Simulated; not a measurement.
Gradients in KPH2O4 at several cell volumes

Reference cell: a measured structure from the Crystallography Open Database (COD) whose atoms were relaxed with PBE, the cell held.

Space group Fdd2 (No. 43); a = 10.4400, b = 10.5300, c = 6.9000 Å.

```
site  Wyckoff  site symmetry       x       y       z
   K       8a            ..2  0.5000  0.5000  0.5120
   H      16b              1  0.4642  0.8131  0.6311
   P       8a            ..2  0.0000  0.0000  0.9959
  O9      16b              1  0.5355  0.3843  0.1343
 O13      16b              1  0.6186  0.0351  0.3777
```

One atom of each set is listed; the run and its k-mesh use a cell of 16 atoms with edges of 6.29, 6.26, 7.41 Å.

Computed with an electronic-structure code: DFT, PBE, plane waves and PAW, scalar-relativistic, 420 eV cutoff, Γ-centred 4×4×4 k-points, Fermi–Dirac smearing 0.02 eV.

The cell is scaled uniformly, and the ions keep their fractional positions.

```csv
V/V₀,K V_zz (η),H V_zz (η),P V_zz (η),O9 V_zz (η),O13 V_zz (η)
0.96,?,?,?,?,?
0.97,-0.95 (0.66),1.72 (0.12),-3.37 (0.51),10.04 (0.78),7.93 (0.33)
1.00,-0.96 (0.63),1.55 (0.13),-3.30 (0.51),10.36 (0.79),8.46 (0.33)
1.02,-0.96 (0.60),1.44 (0.14),-3.26 (0.51),10.57 (0.80),8.80 (0.33)
1.06,-0.96 (0.56),1.25 (0.16),-3.18 (0.50),10.97 (0.81),9.48 (0.32)
```

(1) Fill in the row for V/V₀ = 0.96 (V_zz in 10²¹ V/m²).

## Answers

(1) K: -0.95 (0.67), H: 1.78 (0.12), P: -3.40 (0.52), O9: 9.94 (0.78), O13: 7.76 (0.33). Worked for O9: a power law through the other 4 rows, |V_zz| = 10.36 × (V/V₀)^0.99, gives 9.95 at V/V₀ = 0.96, against 9.94 from the run (+0.1 %). Logarithmic slopes d ln|V_zz|/d ln V over the series, for the sites that change steadily: H -3.6, P -0.7, O9 1.0, O13 2.0. Point charges on a uniformly scaled lattice would give −1; charge that moves in the bonds makes the difference.

The atoms aren't relaxed in the scaled cells (forces up to 1.2 eV/Å): every bond scales with the cell, where a real crystal would keep its stiff bonds nearly fixed.

Cost: 5 timed runs behind this (inputs of 16 atoms) needed 13 to 45 s of wall time each (median 15 s), on one thread of Intel Xeon 6975P-C (Granite Rapids). Launch command: `dft run input.yaml --threads 1 --pin off --max-ram 2560MiB --backend cpu --events-out ev --progress --plain --runs-dir out`. The hosts were shared, so the times are rough. The program was a development build.
